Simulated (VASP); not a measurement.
Input of a VASP 6.6.1 run:

The input INCAR:

```
SYSTEM = AlHO2
  ALGO = Fast
  EDIFF = 1E-7
  ENCUT = 520
  GGA = PE
  ISIF = 2
  ISMEAR = -1
  LASPH = .TRUE.
  LCHARG = .TRUE.
  LELF = .TRUE.
  LREAL = Auto
  LVHAR = .TRUE.
  LWAVE = .FALSE.
  NBANDS = 46
  NELM = 60
  PREC = Accurate
  SIGMA = 0.02
```

Contents of KPOINTS:

```
k-points
0
G
  3 8 5
  0 0 0
```

File POSCAR:

```
AlHO2
1.0
    9.3900000000      0.0000000000      0.0000000000
    0.0000000000      2.8400000000      0.0000000000
    0.0000000000      0.0000000000      4.4000000000
Al H O
4 4 8
Direct
    0.1771107669      0.7500000000      0.8822711120
    0.8228892331      0.2500000000      0.1177288880
    0.3228892331      0.2500000000      0.3822711120
    0.6771107669      0.7500000000      0.6177288880
    0.0000000000      0.0000000000      0.0000000000
    0.0000000000      0.5000000000      0.0000000000
    0.5000000000      0.0000000000      0.5000000000
    0.5000000000      0.5000000000      0.5000000000
    0.8117356571      0.7500000000      0.3502014791
    0.1882643429      0.2500000000      0.6497985209
    0.6882643429      0.2500000000      0.8502014791
    0.3117356571      0.7500000000      0.1497985209
    0.9251345462      0.7500000000      0.8592905420
    0.0748654538      0.2500000000      0.1407094580
    0.5748654538      0.2500000000      0.3592905420
    0.4251345462      0.7500000000      0.6407094580
```

Potentials or basis: VASP PAW PBE potentials, release 64 (Al, H, O).

Run with:

```bash
$ cat potpaw_PBE.64/Al/POTCAR potpaw_PBE.64/H/POTCAR potpaw_PBE.64/O/POTCAR > POTCAR
$ mpirun -np 1 vasp_std > vasp.out
```

**Question.** Predict the largest force.

**Answer.** 0.054 eV/Å.

**Question.** Estimate the pressure.

**Answer.** 32.4 GPa.

**Question.** What does it give for the band gap on the k mesh?

**Answer.** 5.37 eV, direct.

Forces in eV/Å, atoms in the order of the input:
```
Al   0.017  0.000 -0.039
Al  -0.017  0.000  0.039
Al  -0.017  0.000 -0.039
Al   0.017  0.000  0.039
H    0.000  0.000  0.000
H    0.000  0.000  0.000
H    0.000  0.000  0.000
H    0.000  0.000  0.000
O   -0.008  0.000 -0.028
O    0.008  0.000  0.028
O    0.008  0.000 -0.028
O   -0.008  0.000  0.028
O   -0.046  0.000 -0.029
O    0.046  0.000  0.029
O    0.046  0.000 -0.029
O   -0.046  0.000  0.029
```

Caveat: the pressure on the cell as given is tens of GPa; an odd mesh through Γ misses points on the zone boundary, where band edges often lie.

Time and hardware: the PBE single point behind this (16 atoms in its input) needed 3.6 min of wall time on one MPI rank of Intel Xeon Platinum 8488C (Sapphire Rapids). The host was shared with other jobs, which can slow a run.
